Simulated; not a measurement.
Input of a run:

input.yaml

```yaml
crystal:
  lattice:
    - [0.0, 3.095, 3.095]
    - [3.095, 0.0, 3.095]
    - [3.095, 3.095, 0.0]
  atoms:
    - { symbol: Sb, position: [0.0, 0.0, 0.0] }
    - { symbol: "Y", position: [0.5, 0.5, 0.5] }
kpoints:
  mp_grid: { grid: [8, 8, 8] }
scf:
  occupations: { method: fermi_dirac, width: 0.05 }
hamiltonian:
  xc: revpbe
  pseudopotentials: { kind: all_electron, lapw: { basis_error: 0.001 } }
output:
  forces: true
  stress: true
relax:
  f_tol: 0.02
  max_steps: 60
  cell: {}
```

Potentials or basis: all-electron LAPW, scalar-relativistic.

The run is started by

```console
$ dft run input.yaml --threads 1 --pin off --max-ram 3072MiB --backend cpu --events-out ev --progress --plain --runs-dir out
```

(1) What does it give for the relaxed volume?

(2) What does it give for the relaxed cell?

(3) What does it give for the space group after relaxing (to 0.05 Å)?

Answers

(1) 30.50 Å³/atom.

(2) a = 4.419 Å, b = 4.419 Å, c = 4.419 Å, α = 60.00°, β = 60.00°, γ = 60.00°.

(3) Fm-3m (No. 225).

Cost: the revPBE cell relaxation behind this (2 atoms in its input) took 7.1 s (wall time) on one thread of AMD EPYC 9R45 (Zen 5), with a peak memory of 0.37 GiB. The host was shared, and the program was a development build.
